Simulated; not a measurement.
AlGaN₂ (P3m1) from a database structure, relaxed with r2SCAN in a plane-wave code: space group P3m1 (No. 156), trigonal; conventional cell a = 3.143 Å, c = 5.093 Å, 10.90 Å³ an atom. Around Al lie 4 N at 1.89–1.90 Å; around Ga lie 4 N at 1.93–1.96 Å; around N lie 3 Al at 1.90 Å and 1 Ga at 1.96 Å; around N lie 1 Al at 1.89 Å and 3 Ga at 1.93 Å. The primitive cell holds 4 atoms in 43.58 Å³. Non-magnetic throughout; all numbers are computed.

Computed values: PBE gives a gap of 2.90 eV and PBE0 (25 % exact exchange) 4.92 eV; one over PBE's mean ε∞ is 0.196. r2SCAN gives 3.39 eV and r2SCAN0 (25 %) 5.26 eV. HSE06+SOC (6×6×4) gives a least gap of 4.20 eV, direct.

**What is the density?** The cell holds 1 Al, 1 Ga, 2 N: M = 1×26.982 + 1×69.723 + 2×14.007 = 124.72 u in V = 43.58 Å³. ρ = 1.66054 × M/V = 1.66054 × 124.72/43.58 = 4.752 g/cm³, for the static r2SCAN lattice.

**Taking the gap as linear in the share of unscreened exchange, estimate the gap of the hybrid whose share is 1/ε∞.** The slope is (4.92 − 2.90)/0.25 = 8.08 eV per unit share, so E_g ≈ 2.90 + 8.08 × 0.196 = 4.48 eV. The run with that share gives 4.48 eV (6×6×4 mesh), 0.00 eV from the straight line.

**Interpolate to r2SCANh, with 10 % exact exchange.** 3.39 + (5.26 − 3.39) × 0.10/0.25 = 4.14 eV; the run gives 4.13 eV (-0.01 eV against the interpolation).

**At what wavelength does absorption set in by HSE06+SOC, excitons left aside?** λ = 1239.84 eV nm/E: 295 nm for the least gap. That lies in the ultraviolet, so by this gap the crystal is transparent to visible light.

Only the levels marked +SOC include spin-orbit coupling.

The meshes of the hybrids are coarse, so their gaps aren't converged to the digits shown.

Run times: 11 timed runs behind this (inputs of 4 atoms) took 5 s to 3.4 min of wall time each (median 49 s), on 2 threads of Arm Neoverse V2. Of these: PBE band structure, 5.5 s; r2SCAN single point, 9.3 s; PBE relaxation, 15 s; PBE0 single point, 49 s; r2SCANh single point, 63 s; r2SCAN0 single point, 69 s. This isn't a like-for-like benchmark. The hosts were shared, so the times are rough. The program was a development build.
